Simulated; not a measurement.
The system is GaSe.

```
CELL_PARAMETERS angstrom
3.74200 0.00000 0.00000
-1.87100 3.24067 0.00000
0.00000 0.00000 15.91900
ATOMIC_POSITIONS crystal
Se 0.66667 0.33333 0.40000
Se 0.33333 0.66667 0.90000
Se 0.66667 0.33333 0.10000
Se 0.33333 0.66667 0.60000
Ga 0.66667 0.33333 0.82300
Ga 0.33333 0.66667 0.32300
Ga 0.66667 0.33333 0.67700
Ga 0.33333 0.66667 0.17700
```

Base run:

| Property | Result |
| --- | --- |
| Program | unnamed code |
| Functional | PBE |
| Potentials or basis | built-in PAW |
| Cutoff | 420 eV (not typed: the program's choice for these potentials) |
| k mesh | 6 × 6 × 2 |
| Occupations | fermi-dirac, width 0.05 eV |
| Spin | no spin polarisation |

Its results: band gap on the k mesh 1.21 eV, direct; pressure 3.0 GPa; largest force 1.246 eV/Å.

Question: After a change of settings the same cell gave: band gap on the k mesh 1.32 eV, direct; pressure 4.5 GPa; largest force 1.258 eV/Å. Which change was it?
A. functional from PBE to PBEsol
B. functional from PBE to revPBE
C. functional from PBE to BLYP
D. functional from PBE to LDA

Answer: B.

revPBE binds less tightly than PBE, so the same cell stands under more pressure.

Caveats: this functional lacks dispersion, which binds the layers, so the pressure and a relaxed spacing across them are unreliable; forces of over 1 eV/Å show positions far from the minimum, so gaps and moduli don't describe the material at rest; the PAW data sets come from PBE, with cores solved anew for the run's functional, which leaves a small shift of forces and pressure (some runs).

Cost: 6 timed runs behind this (inputs of 8 atoms) needed 11 to 20 s of wall time each (median 11 s), on 4 threads of Arm Neoverse V2. For example: PBEsol band structure, 11 s; BLYP band structure, 11 s; PBE band structure, 11 s; LDA band structure, 19 s; revPBE band structure, 20 s. Each time covers all that its run computed. The hosts were shared, and the program was a development build.
